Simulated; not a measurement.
Computed with DFT PBE, scalar-relativistic, plane waves, PAW. Settings: cutoff 420 eV, Γ-centred meshes spaced at most about 0.3 Å⁻¹ (2π included), Gaussian smearing. No spin polarisation.

These are static total energies at zero pressure.

Compare these two cells of CaSe, each relaxed at this level.

A. Space group Fm-3m (No. 225), cubic, a = 5.958 Å. Ca has 6 Se at 2.98 Å; Se is surrounded by 6 Ca at 2.98 Å.

B. Space group R-3m (No. 166), trigonal, a = 5.238 Å, c = 6.156 Å. Ca is surrounded by 8 Se at 3.08–3.19 Å and 6 Ca at 3.65 Å; Se has 8 Ca at 3.08–3.19 Å and 6 Se at 3.65 Å.

Question: Which form is favoured at zero pressure, and by what margin per atom?

Answer: A is lower, by 0.35 eV/atom. A has the rock salt type, space group Fm-3m (No. 225), 26.4 Å³/atom and a gap of 2.08 eV on its mesh; B has space group R-3m (No. 166), 24.4 Å³/atom and a gap of 0.80 eV. Counting Se atoms around Ca (those within 1.25 times the shortest such distance or 1.15 times the sum of covalent radii), A has Ca 6 and B has Ca 8. The lower one is the more open, so pressure narrows the difference. Origin: A, reached from a cell as deposited in COD, among other starts; B, invented.

Kohn–Sham gaps at this level usually fall short of measured ones. Cells relaxed within their symmetry can be saddle points.
